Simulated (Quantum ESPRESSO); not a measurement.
# Cu3Pd: equation of state with LDA

Cu3Pd:

```xyz
4
Lattice="3.6900 0.0000 0.0000 0.0000 3.6900 0.0000 0.0000 0.0000 3.6900" Properties=species:S:1:pos:R:3 pbc="T T T"
Pd    0.0000    0.0000    0.0000
Cu    1.8450    1.8450    0.0000
Cu    1.8450    0.0000    1.8450
Cu    0.0000    1.8450    1.8450
```

```yaml
Program: Quantum ESPRESSO 7.5
Task: equation of state
Functional: LDA
Potentials_or_basis: GBRV 1.5 LDA
Cutoff: 762 eV
Density_cutoff: 6095 eV
k_mesh: 7 × 7 × 7
Occupations: fermi-dirac, width 0.05 eV
Spin: no spin polarisation
```

| Quantity | Value |
| --- | --- |
| Equilibrium volume | 11.84 Å³/atom (rough: see the caveat) |
| Bulk modulus | 197 GPa (rough) |

Energy against volume, from the lowest point:
```csv
volume (Å³/atom),energy (meV/atom)
11.807,0.00
12.058,2.32
12.310,10.43
12.561,23.79
12.812,41.70
13.063,63.59
13.315,88.96
```

All runs of the series together: 4.7 min on 2 threads of AMD EPYC (Zen 3), on a shared host.

Caveat: the minimum lies near or beyond the end of the volumes run.
